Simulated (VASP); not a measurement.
# RbCl: single point with PBEsol

RbCl:

```
Rb Cl
1.0
     3.93597    0.00000    0.00000
     0.00000    3.93597    0.00000
     0.00000    0.00000    3.93597
Rb Cl
1 1
Direct
  0.00000 0.00000 0.00000
  0.50000 0.50000 0.50000
```

Measurements of this composition are mostly on another form, of space group No. 225.

```json
{"Program": "VASP 6.6.1", "Task": "single point", "Functional": "PBEsol", "Potentials or basis": "VASP PAW PBE potentials, release 64 (Rb_sv, Cl)", "Cutoff": "520 eV", "k mesh": "6 × 6 × 6", "Occupations": "fermi-dirac, width 0.03 eV", "Spin": "no spin polarisation", "Dipole correction": "no", "Further INCAR settings": "ALGO = Normal; EDIFF = 1e-06; NBANDS = 15"}
```

- Pressure: -0.7 GPa
- Band gap on the k mesh: 4.77 eV, indirect (least direct gap 4.87 eV)

Levels at points of the mesh, in eV from the valence-band top:
| k point | band 4 | band 5 | band 6 | band 7 | band 8 | band 9 | band 10 | band 11 | band 12 | band 13 |
| --- | --- | --- | --- | --- | --- | --- | --- | --- | --- | --- |
| (0.00, 0.00, 0.00) | -8.42 | -8.42 | -0.10 | -0.10 | -0.10 | 4.77 | 6.11 | 6.11 | 10.95 | 10.95 |
| (0.50, 0.00, 0.00) | -8.34 | -8.34 | -1.57 | -0.21 | -0.21 | 7.47 | 8.01 | 8.16 | 9.69 | 10.61 |
| (0.50, 0.50, 0.00) | -8.88 | -8.29 | -0.85 | -0.85 | 0.00 | 6.06 | 6.79 | 8.78 | 8.78 | 11.66 |
| (0.50, 0.50, 0.50) | -8.75 | -8.75 | -1.25 | -1.25 | -1.25 | 9.53 | 9.53 | 9.53 | 9.66 | 9.66 |

Wall time 9.2 s on 1 thread of AMD EPYC 9R14 (Zen 4) (shared host), peak memory 0.14 GiB.

Caveat: the PAW data sets were made with another functional, which shifts forces and pressure a little. A k mesh can miss the band edges.
